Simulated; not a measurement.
Set up this calculation, as the native input.

| Quantity | Value |
| --- | --- |
| Task | band structure |
| Functional | PBE |
| Potentials or basis | built-in PAW |
| Cutoff | 420 eV (not typed: the program's choice for these potentials) |
| k mesh | 7 × 7 × 4 |
| Occupations | fermi-dirac, width 0.05 eV |
| Spin | no spin polarisation |
| Path | [["G", "M", "K", "G", "A", "L", "H", "A"], ["L", "M"], ["K", "H"]] |
| Points for each segment of the path | 14 |

Crystal: CaMg2Bi2.

```
Bi Ca Mg
1.0
     4.73000    0.00000    0.00000
    -2.36500    4.09630    0.00000
     0.00000    0.00000    7.68000
Bi Ca Mg
2 1 2
Direct
  0.66667 0.33333 0.75780
  0.33333 0.66667 0.24220
  0.00000 0.00000 0.00000
  0.66667 0.33333 0.37010
  0.33333 0.66667 0.62990
```

These files were run (other wordings do the same):

input.yaml

```yaml
crystal:
  lattice:
    - [4.73, 0.0, 0.0]
    - [-2.365, 4.0963001599, 0.0]
    - [0.0, 0.0, 7.68]
  atoms:
    - { symbol: Bi, position: [0.6666666667, 0.3333333333, 0.7578] }
    - { symbol: Bi, position: [0.3333333333, 0.6666666667, 0.2422] }
    - { symbol: Ca, position: [0.0, 0.0, 0.0] }
    - { symbol: Mg, position: [0.6666666667, 0.3333333333, 0.3701] }
    - { symbol: Mg, position: [0.3333333333, 0.6666666667, 0.6299] }
hamiltonian:
  xc: pbe
  pseudopotentials: { kind: paw }
kpoints:
  mp_grid: { grid: [7, 7, 4] }
  band_path:
    path:
      - [[0.0, 0.0, 0.0], [0.5, 0.0, 0.0], [0.3333333333, 0.3333333333, 0.0], [0.0, 0.0, 0.0], [0.0, 0.0, 0.5], [0.5, 0.0, 0.5], [0.3333333333, 0.3333333333, 0.5], [0.0, 0.0, 0.5]]
      - [[0.5, 0.0, 0.5], [0.5, 0.0, 0.0]]
      - [[0.3333333333, 0.3333333333, 0.0], [0.3333333333, 0.3333333333, 0.5]]
    npoints: 14
scf:
  occupations: { method: fermi_dirac, width: 0.05 }
  n_extra_bands: 12
output:
  forces: true
  stress: true
  eigenvalues: true
  fatbands: false
```

Potentials or basis: built-in PAW.

Launch:

```console
$ dft run input.yaml --threads 2 --pin off --max-ram 5632MiB --backend cpu --events-out ev --progress --plain --runs-dir out
```

It gave:

```json
{
 "Pressure": "1.3 GPa",
 "Largest force": "0.150 eV/Å",
 "Band gap on the k mesh": "0.56 eV, direct",
 "Band gap along the path": "0.56 eV, direct"
}
```

Caveat: spin-orbit coupling is left out, which as a rule narrows the gap of such compounds by several tenths of an eV.

Wall time 8.9 s on 2 threads of Intel(R) Xeon(R) Platinum 8488C (Sapphire Rapids) (shared host), peak memory 0.69 GiB.
